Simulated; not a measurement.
# NiPt under changes of volume

One of the cells (13.423 Å³/atom); the others are scaled copies at fixed shape and fractional positions:

```
CELL_PARAMETERS angstrom
1.35360 0.78150 4.22965
-1.35360 0.78150 4.22965
0.00000 -1.56300 4.22965
ATOMIC_POSITIONS crystal
Pt 0.50000 0.50000 0.50000
Ni 0.00000 0.00000 0.00000
```

The cell comes from a database or a generator and needn't be the stable form of this composition.

```yaml
Program: an electronic-structure code
Functional: LDA
Potentials_or_basis: all-electron LAPW, scalar-relativistic
Cutoff: 289 eV (chosen from the basis error)
Basis_error_allowed: 0.001 eV/atom
k_mesh: 11 × 11 × 11
Occupations: fermi-dirac, width 0.05 eV
Spin: collinear spin, ferromagnetic start
Starting_moments: "[0.0, 1.0] μB"
```

| volume (Å³/atom) | energy over the lowest point (meV/atom) | pressure (GPa) | moment (μB per cell) |
| --- | --- | --- | --- |
| 12.617 | 0.00 | 1.5 | 0.95 |
| 12.886 | 2.20 | -4.0 | 0.97 |
| 13.154 | 13.22 | -9.0 | 0.99 |
| 13.423 | 32.03 | -13.3 | 1.00 |
| 13.691 | 57.68 | -17.1 | 1.01 |
| 13.960 | ? | ? | ? |
| 14.228 | 126.21 | -23.3 | 1.03 |

Problem. What does the run at 13.960 Å³/atom give?

Solution. Energy over the lowest point 89.32 meV/atom; pressure -20.4 GPa; moment 1.02 μB per cell.

Worked out: A Birch-Murnaghan fit of order 3 (a polynomial in V^(-2/3)) to the other rows has its minimum at 12.69 Å³/atom with B0 = V·E''(V) = 274 GPa and B' = 5.1 at fixed shape and positions, which overstates the stiffness. It gives 89.37 meV/atom at 13.960 Å³/atom, against the run's 89.32, and -dE/dV = -20.5 GPa, against -20.4. A straight line through the other rows of the moment, of slope 0.0484 μB per Å³/atom, gives 1.02 μB, against the run's 1.02.

Energies are extrapolated to zero smearing.

Timing: 7 timed runs behind this (LDA single point; inputs of 2 atoms) needed 54 to 60 s of wall time each (median 57 s), on 2 threads of Arm Neoverse V2. Launch command: `dft run input.yaml --threads 2 --pin off --max-ram 6144MiB --backend cpu --events-out ev --progress --plain --runs-dir out`. The hosts were shared, and the program was a development build.
